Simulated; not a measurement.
# YSi2Ni2: non-collinear starts

Does any canted or spiral arrangement of moments in YSi2Ni2 lie below the collinear ones? The cell is run from 10 starts. System: YSi₂Ni₂, the deposited crystal structure (space group I4/mmm, primitive cell doubled); the cell holds 10 atoms. Source: COD entry 1537760.

Program: an electronic-structure code. Level of theory: DFT PBE, PAW, plane waves, scalar-relativistic. These are calculated values, not measurements.

## (1) The structure to begin with

The structure is tetragonal, space group I4/mmm (No. 139). Conventional cell: a = 3.959 Å, b = 3.959 Å, c = 9.550 Å, α = 90.00°, β = 90.00°, γ = 90.00°. Si (site symmetry 4mm) has 4 Ni at 2.29 Å and 1 Si at 2.48 Å and 4 Y at 3.06 Å as nearest neighbours. Ni (site symmetry -4m2) is surrounded by 4 Si at 2.29 Å. Around Y (site symmetry 4/mmm) lie 8 Si at 3.06 Å and 8 Ni at 3.10 Å.

Structure file:

```
CELL_PARAMETERS angstrom
-1.97950 1.97950 4.77500
1.97950 -1.97950 4.77500
3.95900 3.95900 -9.55000
ATOMIC_POSITIONS crystal
Si 0.37000 0.37000 0.00000
Si 0.37000 0.37000 0.50000
Si 0.63000 0.63000 0.00000
Si 0.63000 0.63000 0.50000
Ni 0.75000 0.25000 0.25000
Ni 0.75000 0.25000 0.75000
Ni 0.25000 0.75000 0.25000
Ni 0.25000 0.75000 0.75000
Y 0.00000 0.00000 0.00000
Y 0.00000 0.00000 0.50000
```

Labels such as Y10 number the atoms in the order of the input file.

Spins are non-collinear (locally collinear form of the functional); moments are vectors (x, y, z) in μB. Without spin-orbit coupling a common rotation of all moments costs nothing, so only their relative directions matter.

Planned runs: parallel moments along z; opposed moments ++-- along z; four moments along the body diagonals; moments in random directions; moments ++-- canted by 20 degrees; moments in random directions; opposed moments +-+- along z; opposed moments +--+ along z; parallel moments fanned out by 50 degrees; moments in random directions, preconditioner LDOS.

## (2) Parallel moments along z

The input, input.yaml:

```yaml
crystal:
  lattice:
    - [-1.9795, 1.9795, 4.775]
    - [1.9795, -1.9795, 4.775]
    - [3.959, 3.959, -9.55]
  atoms:
    - { symbol: Si, position: [0.37, 0.37, 0.0] }
    - { symbol: Si, position: [0.37, 0.37, 0.5] }
    - { symbol: Si, position: [0.63, 0.63, 0.0] }
    - { symbol: Si, position: [0.63, 0.63, 0.5] }
    - { symbol: Ni, position: [0.75, 0.25, 0.25], spin: 2.0, spin_axis: [0.0, 0.0, 2.0] }
    - { symbol: Ni, position: [0.75, 0.25, 0.75], spin: 2.0, spin_axis: [0.0, 0.0, 2.0] }
    - { symbol: Ni, position: [0.25, 0.75, 0.25], spin: 2.0, spin_axis: [0.0, 0.0, 2.0] }
    - { symbol: Ni, position: [0.25, 0.75, 0.75], spin: 2.0, spin_axis: [0.0, 0.0, 2.0] }
    - { symbol: "Y", position: [0.0, 0.0, 0.0] }
    - { symbol: "Y", position: [0.0, 0.0, 0.5] }
hamiltonian:
  xc: pbe
  pseudopotentials: { kind: paw }
  noncollinear_xc: locally_collinear
basis:
  ecutwfc: 420
kpoints:
  mp_grid: { grid: [3, 3, 2] }
scf:
  occupations: { method: fermi_dirac, width: 0.1 }
  lower_state_search: "off"
  max_iter: 150
output:
  forces: true
  stress: true
  write_density: true
  write_potential: true
  elf: true
  volumetric_format: npy
magnetization:
  noncollinear: true
```

The run is started by

```console
$ dft run input.yaml --threads 4 --pin off --max-ram 9216MiB --backend cpu --events-out ev --progress --plain --runs-dir out
```

Standard output:

```text
Warning: crystal.symmetry: narrowed to the stabiliser of the k-point mesh — unitary ops 16 → 8, anti-unitary 16 → 8; excluded 16 operations that carry a point of the 3×3×2 mesh (shift [0, 0, 0]) off the mesh (the run samples exactly the mesh kpoints.mp_grid names, as under crystal.symmetry.detect: false, and its converged state has the mesh's symmetry, not the crystal's; ε∞, the Born charges and the force constants of a linear response (`dielectric:` by the response, `phonons.method: dfpt`) are averaged over those of the crystal's operations that the state keeps within a tolerance, where `mesh_tensors`, `unaveraged_element` or `gamma_mean_max_change_ev_ang2` stands beside them; a row that `dielectric.field_direction` solves alone is averaged likewise, with nothing beside; a Γ-centred mesh of equal divisions is mapped onto itself by every operation and keeps the whole group, as does a half-shifted one under kpoints.further_shifts: images)
Engine: dft, aarch64-unknown-linux-gnu
Pseudopotentials: kind: paw
Pseudopotential: Si, paw, valence charge 4, recommended cutoff 420 eV (normal), Si.paw
Pseudopotential: Ni, paw, valence charge 18, recommended cutoff 420 eV (normal), Ni.paw
Pseudopotential: Y, paw, valence charge 11, recommended cutoff 420 eV (normal), Y.paw
Functional definition: PBE
  parameter kappa = 0.804
  parameter beta = 0.06672455060314922
  exchange = pbe_x(kappa = kappa, mu = beta*pi^2/3)
  correlation = pbe_c(beta = beta)
Crystal: 10 atoms, lattice volume = 149.684 Å³
Basis set: ecut = 420 eV, 2965 PW (Γ), exchange–correlation on 80×80×150 points (8 copies of the dense FFT grid, shifted against one another)
Bands: 132, of which v1, the nominal top of the filled ones, is band 110 counted from 1 (109 counted from 0)
Symmetry: 8 space group operations + 8 with time reversal
Moments: of one size on atoms that these operations exchange, one fixing the others by the rotation that the starting moments gave each, and all in one plane where the starting moments lie in one or along one axis (crystal.symmetry.detect: false holds none)
k-points: 8 of 18
Non-local potential: Si, projectors of the file, l = 0: 2, l = 1: 2, l = 2: 2
Non-local potential: Ni, projectors of the file, l = 0: 3, l = 1: 2, l = 2: 3, l = 3: 1
Non-local potential: Y, projectors of the file, l = 0: 3, l = 1: 2, l = 2: 2, l = 3: 1
PAW form: soft (Blöchl's): semilocal exchange-correlation on the pseudo side does not see the compensation charge
PAW one-centre angular grid: Si, 110 points (default); XC on 64 Gauss nodes
PAW one-centre angular grid: Ni, 590 points (default); XC on 64 Gauss nodes
PAW one-centre angular grid: Y, 590 points (default); XC on 64 Gauss nodes
Initial density: superposition of atomic densities (chi_scale 0.1, normalization cell, long waves kept (reshape's long-wave potential 0.00 eV rms))
Starting moments: Σ|m| = 8 μB on 4 of 10 sites
Initial wavefunctions: pseudopotential atomic-orbital guess
Functional: x = pbe(κ = 0.804, μ = 0.2195149727645171), c = pbe(β = 0.06672455060314922)
SCF iter   1: F=—  HF=-33606.631127 eV  |F-HF|=—  |Δ(HF+E_count)|=         —  Δρ=1.51e-1  dr2=6.08e0  dr2_m=7.81e0  ethr=3.10e-3  |M|=3.31e0 ∫|m|=3.74e0 μB  |m|>n=0.0e0 m-floor=0.0e0 τ_xc=0.0e0  β_m=0.30  ⟨swp⟩=5.8  Hψ=4017  notcnv=0  defer=12
preconditioner: auto → Kerker (q_TF=auto, 2.592 Å⁻¹)  [metal: Δε(μ)=0.082 eV  Ē_g=9.207 eV  σ=0.100 eV  W_gap=0.20  n_scr=40 (ndim 8)  ℏωp=26.1 eV  f_vac=0.000  D(μ)=5.41/eV (n_scr^D=40)]
spin=Noncollinear: Kerker preconditioning applied to the charge; magnetization (m_x, m_y, m_z) channels mix plain (no charge-response kernel on spin).
SCF iter   2: F=—  HF=-33606.962082 eV  |F-HF|=—  |Δ(HF+E_count)|=   3.31e-1  Δρ=1.64e-1  dr2=4.57e0  dr2_m=9.22e0  ethr=3.10e-3  |M|=2.23e0 ∫|m|=2.40e0 μB  |m|>n=0.0e0 m-floor=0.0e0 τ_xc=0.0e0  β_m=0.30  ⟨swp⟩=3.0  Hψ=1815  notcnv=0  defer=39
SCF iter   3: F=—  HF=-33607.202803 eV  |F-HF|=—  |Δ(HF+E_count)|=   2.41e-1  Δρ=1.18e-1  dr2=7.63e-1  dr2_m=4.81e0  ethr=3.10e-3  |M|=2.10e0 ∫|m|=2.30e0 μB  |m|>n=0.0e0 m-floor=0.0e0 τ_xc=0.0e0  β_m=0.30  ⟨swp⟩=2.4  Hψ=1607  notcnv=0  defer=46
SCF iter   4: F=—  HF=-33607.511466 eV  |F-HF|=—  |Δ(HF+E_count)|=   3.09e-1  Δρ=8.94e-2  dr2=3.36e-1  dr2_m=2.74e0  ethr=6.93e-4  |M|=1.93e0 ∫|m|=2.16e0 μB  |m|>n=0.0e0 m-floor=0.0e0 τ_xc=0.0e0  β_m=0.30  ⟨swp⟩=3.0  Hψ=1760  notcnv=0  defer=52
SCF iter   5: F=—  HF=-33607.658080 eV  |F-HF|=—  |Δ(HF+E_count)|=   1.47e-1  Δρ=8.04e-2  dr2=1.30e-1  dr2_m=2.22e0  ethr=3.05e-4  |M|=1.58e0 ∫|m|=1.77e0 μB  |m|>n=0.0e0 m-floor=0.0e0 τ_xc=0.0e0  β_m=0.30  ⟨swp⟩=2.5  Hψ=1703  notcnv=0  defer=45
SCF iter   6: F=—  HF=-33607.781259 eV  |F-HF|=—  |Δ(HF+E_count)|=   1.23e-1  Δρ=6.27e-2  dr2=1.57e-2  dr2_m=1.35e0  ethr=1.18e-4  |M|=1.43e0 ∫|m|=1.62e0 μB  |m|>n=0.0e0 m-floor=0.0e0 τ_xc=0.0e0  β_m=0.30  ⟨swp⟩=2.0  Hψ=1586  notcnv=0  defer=45
SCF iter   7: F=—  HF=-33607.867400 eV  |F-HF|=—  |Δ(HF+E_count)|=   8.61e-2  Δρ=5.22e-2  dr2=1.55e-2  dr2_m=9.35e-1  ethr=1.43e-5  |M|=1.25e0 ∫|m|=1.42e0 μB  |m|>n=0.0e0 m-floor=0.0e0 τ_xc=0.0e0  β_m=0.30  ⟨swp⟩=2.0  Hψ=1489  notcnv=0  defer=45
SCF iter   8: F=—  HF=-33607.921852 eV  |F-HF|=—  |Δ(HF+E_count)|=   5.45e-2  Δρ=4.42e-2  dr2=6.88e-4  dr2_m=6.69e-1  ethr=1.40e-5  |M|=1.09e0 ∫|m|=1.24e0 μB  |m|>n=0.0e0 m-floor=0.0e0 τ_xc=0.0e0  β_m=0.30  ⟨swp⟩=2.0  Hψ=1406  notcnv=0  defer=45
SCF iter   9: F=—  HF=-33607.964192 eV  |F-HF|=—  |Δ(HF+E_count)|=   4.23e-2  Δρ=3.78e-2  dr2=1.07e-2  dr2_m=4.91e-1  ethr=6.25e-7  |M|=9.37e-1 ∫|m|=1.07e0 μB  |m|>n=0.0e0 m-floor=0.0e0 τ_xc=0.0e0  β_m=0.30  ⟨swp⟩=2.9  Hψ=1961  notcnv=0  defer=45
Mixer restart at iter 9: flushing history
spin-set hold released at iteration 9 (site moments contracting): the magnetisation degrees of freedom join the quasi-Newton model from the next iteration; the mixer history was flushed
SCF iter  10: F=—  HF=-33607.993329 eV  |F-HF|=—  |Δ(HF+E_count)|=   2.91e-2  Δρ=3.15e-2  dr2=3.90e-4  dr2_m=3.40e-1  ethr=6.25e-7  |M|=8.23e-1 ∫|m|=9.40e-1 μB  |m|>n=0.0e0 m-floor=0.0e0 τ_xc=0.0e0  β_m=0.49  ⟨swp⟩=2.4  Hψ=1964  notcnv=0  defer=47
SCF iter  11: F=—  HF=-33608.111127 eV  |F-HF|=—  |Δ(HF+E_count)|=   1.18e-1  Δρ=2.19e-2  dr2=5.04e-1  dr2_m=6.53e-2  ethr=3.54e-7  |M|=3.57e-1 ∫|m|=4.12e-1 μB  |m|>n=0.0e0 m-floor=0.0e0 τ_xc=0.0e0  β_m=0.43  ⟨swp⟩=4.0  Hψ=3305  notcnv=0  defer=50
SCF iter  12: F=—  HF=-33608.067779 eV  |F-HF|=—  |Δ(HF+E_count)|=   4.33e-2  Δρ=2.18e-3  dr2=3.18e-3  dr2_m=1.63e-3  ethr=3.54e-7  |M|=1.18e-1 ∫|m|=1.46e-1 μB  |m|>n=0.0e0 m-floor=0.0e0 τ_xc=0.0e0  β_m=0.72  ⟨swp⟩=4.1  Hψ=3288  notcnv=0  defer=55
SCF iter  13: F=—  HF=-33608.069447 eV  |F-HF|=—  |Δ(HF+E_count)|=   1.67e-3  Δρ=1.61e-3  dr2=2.74e-3  dr2_m=2.06e-4  ethr=3.54e-7  |M|=5.22e-2 ∫|m|=6.43e-2 μB  |m|>n=0.0e0 m-floor=0.0e0 τ_xc=0.0e0  β_m=0.86  ⟨swp⟩=2.0  Hψ=1675  notcnv=0  defer=52
SCF iter  14: F=—  HF=-33608.069632 eV  |F-HF|=—  |Δ(HF+E_count)|=   1.85e-4  Δρ=8.98e-5  dr2=8.06e-7  dr2_m=2.77e-6  ethr=3.54e-7  |M|=7.73e-3 ∫|m|=8.89e-3 μB  |m|>n=0.0e0 m-floor=0.0e0 τ_xc=0.0e0  β_m=0.87  ⟨swp⟩=2.0  Hψ=1749  notcnv=0  defer=52
SCF iter  15: F=—  HF=-33608.069676 eV  |F-HF|=—  |Δ(HF+E_count)|=   4.43e-5  Δρ=2.10e-4  dr2=4.83e-5  dr2_m=1.51e-6  ethr=7.33e-10  |M|=5.16e-3 ∫|m|=5.92e-3 μB  |m|>n=0.0e0 m-floor=0.0e0 τ_xc=0.0e0  β_m=0.87  ⟨swp⟩=3.1  Hψ=2290  notcnv=0  defer=52
SCF iter  16: F=—  HF=-33608.069675 eV  |F-HF|=—  |Δ(HF+E_count)|=   7.15e-7  Δρ=1.97e-5  dr2=3.90e-7  dr2_m=1.33e-7  ethr=7.33e-10  |M|=1.12e-3 ∫|m|=1.25e-3 μB  |m|>n=0.0e0 m-floor=0.0e0 τ_xc=0.0e0  β_m=0.93  ⟨swp⟩=3.1  Hψ=2202  notcnv=0  defer=52
iter 17 did not close the SCF: its close was put off for a magnetic moment that had not settled (scf_convergence_deferred on its scf_iter line)
SCF iter  17: F=-33608.069675 eV  HF=-33608.069675 eV  |F-HF|=2.53e-8  |Δ(HF+E_count)|=   1.29e-7  Δρ=5.46e-6  dr2=3.40e-8  dr2_m=1.13e-9  ethr=9.09e-11  |M|=1.34e-4 ∫|m|=1.50e-4 μB  |m|>n=0.0e0 m-floor=0.0e0 τ_xc=0.0e0  β_m=0.97  ⟨swp⟩=12.6  Hψ=7050  notcnv=0
SCF iter  18: F=-33608.069675 eV  HF=-33608.069675 eV  |F-HF|=7.28e-12  |Δ(HF+E_count)|=   1.19e-9  Δρ=5.21e-7  dr2=1.87e-10  dr2_m=9.33e-11  ethr=3.09e-11  |M|=4.13e-6 ∫|m|=2.25e-5 μB  |m|>n=0.0e0 m-floor=0.0e0 τ_xc=0.0e0  ⟨swp⟩=5.0  Hψ=5793  notcnv=0
WARN: the starting moments were not kept: the SCF closed with an absolute magnetisation of 2.2e-5 μB, where they sum to 8 μB in size (4 sites). That is at most 0.1 of that sum. Measured as dr2_m measures the in/out step, that magnetisation stands 9.2e-11 eV from none, at or under the dr2_threshold of 1.0e-7 eV: it is no larger than a step whose dr2_m would equal this threshold. The system may hold no moment; this SCF shows only that its start led to no more than that. To try another start: raise the starting moments (crystal.atoms[].spin, magnetization.per_species, magnetization.initial_magnetization, or on a non-collinear deck that types none of these the spinor_matrix: blocks that start its atoms; where the total moment is fixed, keep their sum and leave initial_magnetization as it is; typed ones take the place of any that the run laid by itself, positive ones on a crystal's lanthanoids without a Hubbard term where scf.initial_density.shell_occupations: [] is typed) or, if the notice of its spin-set hold's release reads "site moments contracting" or "site moments show no strong build", lengthen the hold (scf.mixing.spin_hold: { on: { confirm: 4 } }). Each may lead to a state that holds a moment. A second SCF, from the converged charge density, with the starting moments and any scf.initial_density.shell_occupations laid on it anew, would have followed, and was not run: the deck does not ask for one (magnetization.retry_lost_moments is false, the default). To let it run, set magnetization.retry_lost_moments: true and run the deck again, where that key's refused combinations let it; where memory then withholds it, that run's warning says so.
SCF 1 converged in 18 iterations: F = -33608.069675 eV  dr2 = 1.87e-10
SCF converged after 18 iterations
Stability not checked: this state was not tested for a lower state beside it, because this non-collinear magnet's GGA is evaluated by the locally collinear projection, under which the energy is not smooth in the magnetisation (locally_collinear_gga; see scf.lower_state_search)
Magnetization: |M| = 0.0000 μB,  M = (+0.0000, +0.0000, -0.0000) μB
Absolute magnetization: 0.0000 μB (∫|m|, with the PAW one-centre terms)
Moment direction: held on its axis by an average over the rotations of spin about it
  site 0: m = (+0.0000, +0.0000, -0.0000) μB, |m| = 0.0000 μB  (R = 0.94 Å)
  site 1: m = (+0.0000, +0.0000, -0.0000) μB, |m| = 0.0000 μB  (R = 0.94 Å)
  site 2: m = (+0.0000, +0.0000, -0.0000) μB, |m| = 0.0000 μB  (R = 0.94 Å)
  site 3: m = (+0.0000, +0.0000, -0.0000) μB, |m| = 0.0000 μB  (R = 0.94 Å)
  site 4: m = (+0.0000, +0.0000, -0.0000) μB, |m| = 0.0000 μB  (R = 0.94 Å)
  site 5: m = (+0.0000, +0.0000, -0.0000) μB, |m| = 0.0000 μB  (R = 0.94 Å)
  site 6: m = (+0.0000, +0.0000, -0.0000) μB, |m| = 0.0000 μB  (R = 0.94 Å)
  site 7: m = (+0.0000, +0.0000, -0.0000) μB, |m| = 0.0000 μB  (R = 0.94 Å)
  site 8: m = (+0.0000, +0.0000, +0.0000) μB, |m| = 0.0000 μB  (R = 1.26 Å)
  site 9: m = (+0.0000, +0.0000, +0.0000) μB, |m| = 0.0000 μB  (R = 1.26 Å)
Free energy (F): -33608.069675 eV
Harris-Foulkes:  -33608.069675 eV  (|F-HF|=7.28e-12)
Internal energy: -33607.820696 eV  (E = F + TS)
E sigma→0 (E₀):  -33607.945185 eV
Entropy (-TS):   -0.248980 eV (-24.898 meV/atom)
Fermi energy:    13.363715 eV
--- Per-component energies (eV) ---
  E_band       = -1525.605445
  E_kinetic    = 1922.294569
  E_local      = -20472.026112  (includes V_loc(G=0)·N_el)
  E_nonlocal   = 2741.330745
  E_hartree    = 8771.315150
  E_xc         = -917.283293
  E_vxc        = -1036.950507  (∫ρ·V_xc dr)
  E_paw        = -14223.174393  (= ΣΔE_a)
  E_vpaw       = -2222.886510  (= ΣTr[D̂ρ^β])
  E_aug_tail   = 0.001899  (compensation charges beyond the density's cutoff)
  E_ewald      = -11430.279262
  E_smearing   = -0.248980  (= −TS)
  E_closure    = -0.000000  (closes the sum)
  Σ components = -33608.069675   (vs F -33608.069675, Δ=0.00e0)
--- Forces (eV/Å), atoms counted from 1 ---
  atom   1  Si     0.00322932     0.00322932     0.58574385
  atom   2  Si     0.00322932     0.00322932     0.58574385
  atom   3  Si    -0.00322932    -0.00322932    -0.58574385
  atom   4  Si    -0.00322932    -0.00322932    -0.58574385
  atom   5  Ni     0.05108666    -0.05108666     0.00000000
  atom   6  Ni     0.05108666    -0.05108666     0.00000000
  atom   7  Ni    -0.05108666     0.05108666     0.00000000
  atom   8  Ni    -0.05108666     0.05108666     0.00000000
  atom   9  Y     -0.00000000     0.00000000     0.00000000
  atom  10  Y     -0.00000000     0.00000000     0.00000000
  max |Σ_I F_I| component: 1.12e-16 eV/Å
--- Stress (GPa, compression-positive) ---
        1.077063       0.563055       0.463592
        0.563055       1.077063       0.463592
        0.463592       0.463592       2.062394
  P = ⅓ Tr σ = 1.4055 GPa (14.055 kbar)
--- Band table (eV; the first three rows and the last of 8) ---
  k-point 0: bands = ["-90.0202", "-90.0202", "-90.0181", "-90.0181", "-90.0181", "-90.0181", "-90.0160", "-90.0159", "-50.4545", "-50.4545", "-50.4514", "-50.4514", "-50.4497", "-50.4497", "-50.4466", "-50.4466", "-50.4224", "-50.4224", "-50.4205", "-50.4205", "-50.4198", "-50.4198", "-50.4179", "-50.4179", "-50.3970", "-50.3970", "-50.3970", "-50.3969", "-50.3944", "-50.3944", "-50.3941", "-50.3941", "-28.6937", "-28.6937", "-28.6797", "-28.6797", "-8.8267", "-8.8267", "-8.8183", "-8.8183", "-8.7590", "-8.7590", "-8.7299", "-8.7299", "-8.7040", "-8.7040", "-8.6896", "-8.6896", "2.3489", "2.3489", "4.4361", "4.4361", "6.5640", "6.5640", "6.7218", "6.7218", "7.7500", "7.7500", "7.9630", "7.9630", "8.0264", "8.0264", "9.8761", "9.8761", "9.9443", "9.9443", "9.9486", "9.9486", "10.2087", "10.2087", "10.3715", "10.3715", "10.6663", "10.6663", "10.7162", "10.7162", "10.7530", "10.7530", "10.8397", "10.8397", "10.8683", "10.8683", "10.9869", "10.9869", "10.9927", "10.9927", "11.0205", "11.0205", "11.5279", "11.5279", "11.6365", "11.6365", "11.6605", "11.6605", "11.8176", "11.8176", "11.8295", "11.8295", "11.8300", "11.8300", "11.9963", "11.9963", "12.0422", "12.0422", "12.0489", "12.0489", "12.4489", "12.4489", "12.7818", "12.7818", "12.8434", "12.8434", "12.9211", "12.9211", "15.2848", "15.2848", "15.2950", "15.2950", "16.4376", "16.4376", "16.4601", "16.4601", "16.8148", "16.8148", "17.5847", "17.5848", "17.7536", "17.7536", "17.9268", "17.9268", "17.9580", "17.9580"]
[... 3 lines left out ...]
```

Wall time 30 s (4 threads of Arm Neoverse V1, shared host); peak memory 1.3 GiB.

Final moments: no moments.

Density in a lattice plane of the grid's cell (edges 5.54 and 5.54 Å, at 0.000 of the third edge), which holds Si and Y.

Values in e/Å³, 12 rows by 12 columns:
```
3.34 3.30 1.34 0.22 0.17 0.24 0.30 0.26 0.18 0.12 0.23 1.43
0.84 1.34 0.75 0.21 0.18 0.29 0.40 0.38 0.26 0.15 0.11 0.23
0.15 0.22 0.21 0.15 0.18 0.31 0.39 0.36 0.37 0.25 0.15 0.12
0.16 0.17 0.18 0.18 0.21 0.31 0.35 0.12 0.17 0.37 0.26 0.18
0.22 0.24 0.29 0.31 0.31 0.34 0.43 0.25 0.12 0.36 0.38 0.26
0.26 0.30 0.40 0.39 0.35 0.43 0.42 0.43 0.35 0.39 0.40 0.30
0.22 0.26 0.38 0.36 0.12 0.25 0.43 0.34 0.31 0.31 0.29 0.24
0.16 0.18 0.26 0.37 0.17 0.12 0.35 0.31 0.21 0.18 0.18 0.17
0.15 0.12 0.15 0.25 0.37 0.36 0.39 0.31 0.18 0.15 0.21 0.22
0.84 0.23 0.11 0.15 0.26 0.38 0.40 0.29 0.18 0.21 0.75 1.34
3.34 1.43 0.23 0.12 0.18 0.26 0.30 0.24 0.17 0.22 1.34 3.30
3.10 3.34 0.84 0.15 0.16 0.22 0.26 0.22 0.16 0.15 0.84 3.34
```
Columns run along the first of these edges and rows up along the second, over one cell in 12 and 12 even steps from the bottom left corner. Atoms in the plane (fractional): Si at (0.37, 0.37), Si at (0.63, 0.63), Y at (0.00, 0.00).

ELF in the same plane.

Ten even steps from ' ' (0.08) to '@' (0.85):
```
**##@@@@%%--  ..::======--------::..    --##@@@@
@@@@@@@@%%==    --++++**++++==----::..    --##@@
%%@@@@@@##--    --++########**++==--::      ::**
::==++++--..    --**##%%%%####**++==--::..      
              ..--**####**++====++++++--::..    
..............::==**##**==::::::::==++++==--::..
::--==========++++**####++::--==::::++**++==--::
--==++**######**####%%%%##==::----::==****++----
----++**##%%##**##%%%%@@@@%%++--::::++####**==--
::--==**%%##**====**%%@@@@@@%%**====**##%%**==--
----==**####++::::--++%%@@@@%%%%##**##%%##**++--
------++****==::----::==##%%%%####**######**++==
::::--==++**++::::==--::++####**++++==========--
....::--==++++==::::::::==**##**==::............
      ..::--++++++====++**####**--..            
::      ..::--==++**####%%%%##**--    ..--++++==
%%**::      ::--==++**########++--    --##@@@@@@
@@@@##--    ..::----==++++**++++--    ==%%@@@@@@
**@@@@##--    ..::--------======::..  --%%@@@@##
--**@@@@**..  ..::------::------::..  ..**@@@@**
```
Columns run along the first of these edges and rows up along the second, over one cell in 24 and 20 even steps from the bottom left corner. Atoms in the plane (fractional): Si at (0.37, 0.37), Si at (0.63, 0.63), Y at (0.00, 0.00).

Both are smooth fields of the valence electrons: close to the nuclei they are not physical.

Outside the cores ELF peaks at 0.81 on the Si–Si line, 1.2 Å from Si; 0.73 beside Si, off the lines to its neighbours, 0.9 Å from Si.

(Continued in part 2 of 3.)
